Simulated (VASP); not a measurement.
# MgTe (Fm-3m) in VASP: notebook

The runs below take MgTe through single point, relaxation of cell and atoms, with PBE.

All numbers are computed with VASP 6.6.1; they aren't measurements. Logs are shortened: lines on timing, memory, paths and dates and some standing lists are left out, and cuts for length are marked.

### 1 Starting point

Symmetry: Fm-3m, No. 225, cubic system. The conventional cell has a = 5.975 Å, b = 5.975 Å, c = 5.975 Å, α = 90.00°, β = 90.00°, γ = 90.00°. Around Mg (site symmetry m-3m) lie 6 Te at 2.99 Å. Te (site symmetry m-3m) has 6 Mg at 2.99 Å as nearest neighbours.

The cell comes from a database or a generator and needn't be the stable form of this composition.

### 2 Single point, PBE

Input file INCAR:

```
ALGO = Normal
EDIFF = 1E-6
ENCUT = 520
GGA = PE
ISIF = 2
ISMEAR = 0
LASPH = True
LCHARG = True
LELF = True
LREAL = False
LVHAR = True
LWAVE = False
NBANDS = 11
NELM = 100
PREC = Accurate
SIGMA = 0.02
```

Input file KPOINTS:

```
k-points
0
Gamma
  10 10 10
```

Input file POSCAR:

```
MgTe
1.0
    0.0000000000      2.9876205801      2.9876205801
    2.9876205801      0.0000000000      2.9876205801
    2.9876205801      2.9876205801      0.0000000000
Mg Te
1 1
Direct
    0.0000000000      0.0000000000      0.0000000000
    0.5000000000      0.5000000000      0.5000000000
```

Potentials or basis: VASP PAW PBE potentials, release 64 (Mg, Te).

Run with:

```
> cat potpaw_PBE.64/Mg/POTCAR potpaw_PBE.64/Te/POTCAR > POTCAR
> mpirun -np 1 vasp_std > vasp.out
```

OUTCAR:

```text
EDIFF = 1E-6
   ENCUT = 520
   GGA = PE
   ISIF = 2
   ISMEAR = 0
   LASPH = True
   LREAL = False
   NELM = 100
   PREC = Accurate

 ion  position               nearest neighbor table
   1  0.000  0.000  0.000-   2 2.99   2 2.99   2 2.99   2 2.99   2 2.99   2 2.99
   2  0.500  0.500  0.500-   1 2.99   1 2.99   1 2.99   1 2.99   1 2.99   1 2.99

  LATTYP: Found a face centered cubic cell.
 ALAT       =     5.9752411602

  Lattice vectors:

 A1 = (   0.0000000000,   2.9876205801,   2.9876205801)
 A2 = (   2.9876205801,   0.0000000000,   2.9876205801)
 A3 = (   2.9876205801,   2.9876205801,   0.0000000000)

Analysis of symmetry for initial positions (statically):
=====================================================================
 Subroutine PRICEL returns:
 Original cell was already a primitive cell.

 Routine SETGRP: Setting up the symmetry group for a
 face centered cubic supercell.

 Subroutine GETGRP returns: Found 48 space group operations
 (whereof 48 operations were pure point group operations)
 out of a pool of 48 trial point group operations.

The static configuration has the point symmetry O_h .

Analysis of symmetry for dynamics (positions and initial velocities):
=====================================================================
 Subroutine PRICEL returns:
 Original cell was already a primitive cell.

 Routine SETGRP: Setting up the symmetry group for a
 face centered cubic supercell.

 Subroutine GETGRP returns: Found 48 space group operations
 (whereof 48 operations were pure point group operations)
 out of a pool of 48 trial point group operations.

The dynamic configuration has the point symmetry O_h .

 Subroutine INISYM returns: Found 48 space group operations
 (whereof 48 operations are pure point group operations),
 and found     1 'primitive' translations

----------------------------------------------------------------------------------------

                                     Primitive cell

  volume of cell :      53.3343

  direct lattice vectors                    reciprocal lattice vectors
     0.000000000  2.987620580  2.987620580    -0.167357262  0.167357262  0.167357262
     2.987620580  0.000000000  2.987620580     0.167357262 -0.167357262  0.167357262
     2.987620580  2.987620580  0.000000000     0.167357262  0.167357262 -0.167357262

  length of vectors
     4.225133544  4.225133544  4.225133544     0.289871281  0.289871281  0.289871281

  position of ions in fractional coordinates (direct lattice)
     0.000000000  0.000000000  0.000000000
     0.500000000  0.500000000  0.500000000

  ion indices of the primitive-cell ions
   primitive index   ion index
                 1           1
                 2           2

----------------------------------------------------------------------------------------

 KPOINTS: k-points

Automatic generation of k-mesh.
 Grid dimensions read from file:
 generate k-points for:   10   10   10

 Generating k-lattice:

  Cartesian coordinates                     Fractional coordinates (reciprocal lattice)
    -0.016735726  0.016735726  0.016735726     0.100000000  0.000000000  0.000000000
     0.016735726 -0.016735726  0.016735726     0.000000000  0.100000000  0.000000000
     0.016735726  0.016735726 -0.016735726     0.000000000  0.000000000  0.100000000

  Length of vectors
     0.028987128  0.028987128  0.028987128

  Shift w.r.t. Gamma in fractional coordinates (k-lattice)
     0.000000000  0.000000000  0.000000000

 Subroutine IBZKPT returns following result:
 ===========================================

 Found     47 irreducible k-points:

 Following reciprocal coordinates:
            Coordinates               Weight
  0.000000  0.000000  0.000000      1.000000
  0.100000  0.000000  0.000000      8.000000
  0.200000  0.000000  0.000000      8.000000
  0.300000  0.000000  0.000000      8.000000
  0.400000  0.000000  0.000000      8.000000
  0.500000  0.000000  0.000000      4.000000
[... 16 lines left out ...]
  0.300000  0.300000  0.000000      6.000000
  0.400000  0.300000  0.000000     24.000000
 [... further k-points ...]
   k-points           NKPTS =     47   k-points in BZ     NKDIM =     47   number of bands    NBANDS=     11
   number of dos      NEDOS =    301   number of ions     NIONS =      2
   total plane-waves  NPLWV =  32768
   dimension x,y,z NGX =    32 NGY =   32 NGZ =   32
   dimension x,y,z NGXF=    64 NGYF=   64 NGZF=   64
   ions per type =               1   1
   NGX,Y,Z   is equivalent  to a cutoff of  12.59, 12.59, 12.59 a.u.
   NGXF,Y,Z  is equivalent  to a cutoff of  25.18, 25.18, 25.18 a.u.
 SYSTEM =  unknown system
   PREC   = accura    normal or accurate (medium, high low for compatibility)
   ISTART =      0    job   : 0-new  1-cont  2-samecut
   ICHARG =      2    charge: 1-file 2-atom 10-const
   ISPIN  =      1    spin polarized calculation?
   LNONCOLLINEAR =      F non collinear calculations
   LSORBIT =      F    spin-orbit coupling
   LASPH  =      T    aspherical Exc in radial PAW
   ENCUT  =  520.0 eV  38.22 Ry    6.18 a.u.   7.86  7.86  7.86*2*pi/ulx,y,z
   NELM   =    100;   NELMIN=  2; NELMDL= -5     # of ELM steps
   EDIFF  = 0.1E-05   stopping-criterion for ELM
   LREAL  =      F    real-space projection
   EDIFFG = 0.1E-04   stopping-criterion for IOM
   NSW    =      0    number of steps for IOM
   IBRION =     -1    ionic relax: 0-MD 1-quasi-New 2-CG
   NFREE  =      0    steps in history (QN), initial steepest desc. (CG)
   ISIF   =      2    stress and relaxation
   ISYM   =      2    0-nonsym 1-usesym 2-fastsym
   POTIM  = 0.5000    time-step for ionic-motion
   TEBEG  =    0.0;   TEEND  =   0.0 temperature during run
   PSTRESS=    0.0 pullay stress
   NELECT =       8.0000    total number of electrons
   NUPDOWN=      -1.0000    fix difference up-down
   EMIN   =  10.00;   EMAX   =-10.00  energy-range for DOS
   EFERMI =   0.00;   METHOD = LEGACY
   ISMEAR =     0;   SIGMA  =   0.02  broadening in eV -4-tet -1-fermi 0-gaus
   EFERMI_NEDOS =   21; number of points for ismear=-14 and -15
   IALGO  =     38    algorithm
   IMIX   =      4    mixing-type and parameters
     AMIX     =   0.40;   BMIX     =  1.00
     AMIX_MAG =   1.60;   BMIX_MAG =  1.00
  volume/ion in A,a.u.               =      26.67       179.96
  Fermi-wavevector in a.u.,A,eV,Ry     =   0.869833  1.643747 10.294305  0.756610
  Thomas-Fermi vector in A             =   1.988712
   LORBIT       =      0    0 simple, 1 ext, 2 COOP (PROOUT), +10 PAW based schemes
   GGA     = PE    functional components
   LHFCALC =     F    Hartree Fock is set to
   AEXX    =    0.0000 exact exchange contribution
   IVDW    =     0    specifies the selected vdW correction
   LEPSILON=     F    determine dielectric tensor
   LRPA    =     F    only Hartree local field effects (RPA)
 non-spin polarized calculation
 Gauss-broadening in eV      SIGMA  =   0.02
  energy-cutoff  :      520.00
  volume of cell :       53.33
 maximum number of plane-waves:      1459
   NGX = 15   NGY = 15   NGZ = 15

 number of electron       7.9999999 magnetization

 Free energy of the ion-electron system (eV)
  ---------------------------------------------------
  ext. energy  EPLUGINS =         0.00000000
  ---------------------------------------------------
  free energy    TOTEN  =        -6.27536819 eV

  energy without entropy =       -6.27536819  energy(sigma->0) =       -6.27536819

 E-fermi :   4.5056     XC(G=0):  -9.0276

 val. band max:        4.4169297167   @ k =   0.0000   0.0000   0.0000
 cond. band min:       4.8439713394   @ k =   0.5000   0.5000   0.0000
 fundamental gap:      0.4270416227
 Fermi energy:         4.5055970454

 k-point     1 :       0.0000    0.0000    0.0000
  band No.  band energies     occupation
      1      -6.9210      2.00000
      2       4.4169      2.00000
      3       4.4169      2.00000
      4       4.4169      2.00000
      5       6.5090      0.00000
      6      10.4305      0.00000
      7      10.4305      0.00000
      8      10.4305      0.00000
      9      12.6162      0.00000
     10      12.6163      0.00000
     11      12.7022      0.00000

 k-point     2 :       0.1000    0.0000    0.0000
  band No.  band energies     occupation
      1      -6.8398      2.00000
      2       3.5520      2.00000
      3       4.3591      2.00000
      4       4.3591      2.00000
      5       7.1909      0.00000
      6      10.2594      0.00000
      7      10.5726      0.00000
      8      10.5726      0.00000
      9      11.5006      0.00000
     10      11.5006      0.00000
     11      12.4417      0.00000

 k-point     3 :       0.2000    0.0000    0.0000
  band No.  band energies     occupation
      1      -6.6100      2.00000
      2       2.1649      2.00000
      3       4.2206      2.00000
      4       4.2206      2.00000
      5       7.7852      0.00000
      6      10.1456      0.00000
      7      10.1456      0.00000
      8      10.5242      0.00000
      9      11.6305      0.00000
     10      11.6305      0.00000
     11      11.9316      0.00000

 k-point     4 :       0.3000    0.0000    0.0000
  band No.  band energies     occupation
      1      -6.2810      2.00000
      2       0.9009      2.00000
      3       4.0700      2.00000
      4       4.0700      2.00000
      5       7.7701      0.00000
      6       9.4510      0.00000
      7       9.4510      0.00000
      8      10.8447      0.00000
      9      12.2578      0.00000
     10      12.6928      0.00000
     11      12.6928      0.00000

 k-point     5 :       0.4000    0.0000    0.0000
  band No.  band energies     occupation
      1      -5.9610      2.00000
      2      -0.0086      2.00000
      3       3.9615      2.00000
      4       3.9615      2.00000
      5       7.6400      0.00000
      6       9.0050      0.00000
      7       9.0050      0.00000
      8      10.5598      0.00000
      9      13.6662      0.00000
     10      14.1095      0.00000
     11      14.1095      0.00000
[... 211 lines left out ...]
 k-point    21 :      -0.3000    0.2000    0.0000
  band No.  band energies     occupation
      1      -5.8756      2.00000
      2       0.4977      2.00000
      3       2.2999      2.00000
      4       3.8651      2.00000
      5       7.8258      0.00000
      6       9.5545      0.00000
      7       9.6198      0.00000
      8      11.4511      0.00000
      9      12.5762      0.00000
     10      13.7525      0.00000
     11      14.9233      0.00000

 k-point    22 :      -0.2000    0.2000    0.0000
  band No.  band energies     occupation
      1      -6.1730      2.00000
      2       1.1259      2.00000
      3       2.7039      2.00000
      4       4.1633      2.00000
      5       8.5568      0.00000
      6       9.3949      0.00000
      7       9.4955      0.00000
      8      10.3894      0.00000
      9      11.6689      0.00000
     10      13.8902      0.00000
     11      14.8043      0.00000

 k-point    23 :       0.3000    0.3000    0.0000
  band No.  band energies     occupation
      1      -6.0793      2.00000
      2       1.3870      2.00000
      3       3.1167      2.00000
      4       3.1167      2.00000
      5       6.2770      0.00000
      6       8.1653      0.00000
      7      11.8606      0.00000
      8      12.8545      0.00000
      9      12.8545      0.00000
     10      13.7685      0.00000
     11      15.5948      0.00000

 k-point    24 :       0.4000    0.3000    0.0000
  band No.  band energies     occupation
      1      -5.8351      2.00000
      2       0.9085      2.00000
      3       2.6815      2.00000
      4       2.9681      2.00000
      5       5.9671      0.00000
      6       8.2480      0.00000
      7      12.1339      0.00000
      8      12.3612      0.00000
      9      13.8168      0.00000
     10      15.1786      0.00000
     11      16.2328      0.00000

 [... further k-points ...]

------------------------ aborting loop because EDIFF is reached ----------------------------------------

  FORCE on cell =-STRESS in cart. coord.  units (eV):
  Direction    XX          YY          ZZ          XY          YZ          ZX
  --------------------------------------------------------------------------------------
  -------------------------------------------------------------------------------------
  Total       -0.0170228     -0.0170228     -0.0170228      0.0000000      0.0000000     -0.0000000
  in kB       -0.5113687     -0.5113687     -0.5113687      0.0000000      0.0000000     -0.0000000
  external PRESSURE =      -0.5113687 kB  Pullay stress =       0.0000000 kB

 VOLUME and BASIS-vectors are now :
 -----------------------------------------------------------------------------
  energy-cutoff  :      520.00
  volume of cell :       53.33
      direct lattice vectors                 reciprocal lattice vectors
     0.000000000  2.987620580  2.987620580    -0.167357262  0.167357262  0.167357262
     2.987620580  0.000000000  2.987620580     0.167357262 -0.167357262  0.167357262
     2.987620580  2.987620580  0.000000000     0.167357262  0.167357262 -0.167357262

 POSITION                                       TOTAL-FORCE (eV/Angst)
 -----------------------------------------------------------------------------------
      0.00000      0.00000      0.00000        -0.000000     -0.000000     -0.000000
      2.98762      2.98762      2.98762         0.000000      0.000000      0.000000
 -----------------------------------------------------------------------------------
    total drift:                               -0.000000     -0.000000      0.000000

  FREE ENERGIE OF THE ION-ELECTRON SYSTEM (eV)
  ---------------------------------------------------
  free  energy   TOTEN  =        -6.2753681925 eV

  energy  without entropy=       -6.2753681925  energy(sigma->0) =       -6.27536819
```

Run time: 18 s. Hardware: 1 thread of AMD EPYC 7R13 (Zen 3), shared host; peak memory 0.16 GiB.

What came out:

```yaml
Free_energy: -6.2754 eV
Pressure: -0.1 GPa
Band_gap_on_the_k_mesh: 0.43 eV, indirect (least direct gap 2.09 eV)
```

Caveat: spin-orbit coupling is left out, which moves the levels of the heavy elements.

### 3 Relaxation of cell and atoms, PBE

This run uses another cell than the first one, of 26.26 Å³/atom, 0.985 times its volume.

Input file INCAR:

```
SYSTEM = MgTe
ALGO     = Normal         ! electronic algorithm
EDIFF    = 1E-6           ! SCF threshold, eV
EDIFFG   = -0.005         ! ionic threshold
ENCUT    = 600            ! plane-wave cutoff, eV
GGA      = PE             ! functional
IBRION   = 2              ! ionic algorithm
ISIF     = 3              ! what is computed and relaxed
ISMEAR   = 0              ! smearing method
LASPH    = .TRUE.         ! aspherical terms in the spheres
LCHARG   = .FALSE.        ! write CHGCAR
LREAL    = .FALSE.        ! projectors in reciprocal space
LWAVE    = .FALSE.        ! write WAVECAR
NELM     = 100            ! most SCF steps
NSW      = 100            ! ionic steps
PREC     = Accurate       ! precision mode
SIGMA    = 0.02           ! smearing width, eV
```

Input file KPOINTS:

```
k-points
0
G
  10 10 10
  0 0 0
```

Input file POSCAR:

```
MgTe
1.0
    0.0000000000      2.9723952200      2.9723952200
    2.9723952200      0.0000000000      2.9723952200
    2.9723952200      2.9723952200      0.0000000000
Mg Te
1 1
Direct
    0.0000000000      0.0000000000      0.0000000000
    0.5000000000      0.5000000000      0.5000000000
```

Potentials or basis: VASP PAW PBE potentials, release 64 (Mg, Te).

Run with:

```
> cat potpaw_PBE.64/Mg/POTCAR potpaw_PBE.64/Te/POTCAR > POTCAR
> mpirun -np 1 vasp_std > vasp.out
```

Run time: 43 s. Hardware: 1 thread of AMD EPYC 7R13 (Zen 3), shared host; peak memory 0.19 GiB.

The run converged. Its results:

- Free energy: -6.2754 eV
- Relaxed volume: 26.63 Å³/atom
- Relaxed cell: a = 4.223 Å, b = 4.223 Å, c = 4.223 Å, α = 60.00°, β = 60.00°, γ = 60.00°
- Space group after relaxing (to 0.05 Å): Fm-3m (No. 225)
- Energy gained by relaxing: 0.8 meV/atom
- Ionic steps: 3
- Pressure after relaxing: 0.0 GPa
- Band gap on the k mesh: 0.43 eV, indirect (least direct gap 2.10 eV)

The path:
```tsv
step	energy change (eV)	largest force (eV/Å)	pressure (GPa)	volume (Å³)
1	0.0000	0.0000	0.68	52.52
2	-0.0015	0.0000	-0.10	53.37
3	-0.0015	0.0000	0.00	53.26
```

Final structure:
```xyz
2
Lattice="0.0000 2.9862 2.9862 2.9862 0.0000 2.9862 2.9862 2.9862 0.0000" Properties=species:S:1:pos:R:3 pbc="T T T"
Mg    0.0000    0.0000    0.0000
Te    2.9862    2.9862    2.9862
```

Levels at points of the mesh, in eV from the valence-band top:
| k point | band 2 | band 3 | band 4 | band 5 | band 6 | band 7 |
| --- | --- | --- | --- | --- | --- | --- |
| (0.00, 0.00, 0.00) | 0.00 | 0.00 | 0.00 | 2.10 | 6.01 | 6.01 |
| (0.50, 0.00, 0.00) | -4.77 | -0.50 | -0.50 | 3.17 | 4.44 | 4.44 |
| (0.50, 0.50, 0.00) | -4.02 | -1.78 | -1.78 | 0.43 | 3.14 | 9.95 |

Caveat: spin-orbit coupling is left out, which moves the levels of the heavy elements. A k mesh can miss the band edges.

### 4 Single point, PBE

Input file INCAR:

```
SYSTEM = MgTe
  ALGO = Fast
  EDIFF = 1E-6
  ENCUT = 520
  GGA = PE
  ISIF = 2
  ISMEAR = 0
  LASPH = .True.
  LCHARG = .True.
  LELF = .True.
  LREAL = .False.
  LVHAR = .True.
  LWAVE = .False.
  NBANDS = 11
  NELM = 100
  PREC = Accurate
  SIGMA = 0.05
```

Input file KPOINTS:

```
k-points
0
Gamma
  10 10 10
  0 0 0
```

Input file POSCAR:

```
MgTe
1.0
    0.0000000000      2.9876205801      2.9876205801
    2.9876205801      0.0000000000      2.9876205801
    2.9876205801      2.9876205801      0.0000000000
Mg Te
1 1
Direct
    0.0000000000      0.0000000000      0.0000000000
    0.5000000000      0.5000000000      0.5000000000
```

Run with:

```
> cat potpaw_PBE.64/Mg/POTCAR potpaw_PBE.64/Te/POTCAR > POTCAR
> mpirun -np 1 vasp_std > vasp.out
```

Wall time 20 s (1 thread of AMD EPYC 7R13 (Zen 3), shared host); peak memory 0.16 GiB.

Results (log left out):

- Free energy: -6.2754 eV
- Pressure: -0.1 GPa
- Band gap on the k mesh: 0.43 eV, indirect (least direct gap 2.09 eV)

Levels at points of the mesh, in eV from the valence-band top:
```tsv
k point	band 1	band 2	band 3	band 4	band 5	band 6	band 7	band 8
(0.00, 0.00, 0.00)	-11.34	0.00	0.00	0.00	2.09	6.01	6.01	6.01
(0.50, 0.00, 0.00)	-10.24	-4.77	-0.49	-0.49	3.17	4.44	4.44	6.01
(0.50, 0.50, 0.00)	-9.91	-4.01	-1.78	-1.78	0.43	3.14	9.94	9.94
```

Caveat: spin-orbit coupling is left out, which moves the levels of the heavy elements.

### 5 The runs side by side

```tsv
task	cell	cutoff (eV)	smearing	gap on the mesh (eV)	pressure (GPa)
single point	Fm-3m, 26.67 Å³/atom	520	gaussian 0.02 eV	0.43	-0.1
relaxation of cell and atoms	relaxed	600	gaussian 0.02 eV	0.43	0.0
single point	Fm-3m, 26.67 Å³/atom	520	gaussian 0.05 eV	0.43	-0.1
```

Alike in all rows: level PBE; potentials or basis VASP PAW PBE potentials, release 64 (Mg, Te); no spin polarisation; k mesh 10 × 10 × 10.

Caveats: spin-orbit coupling is left out, which moves the levels of the heavy elements.

Total energies depend on the potentials used, so only differences within one code and one set of settings carry meaning.
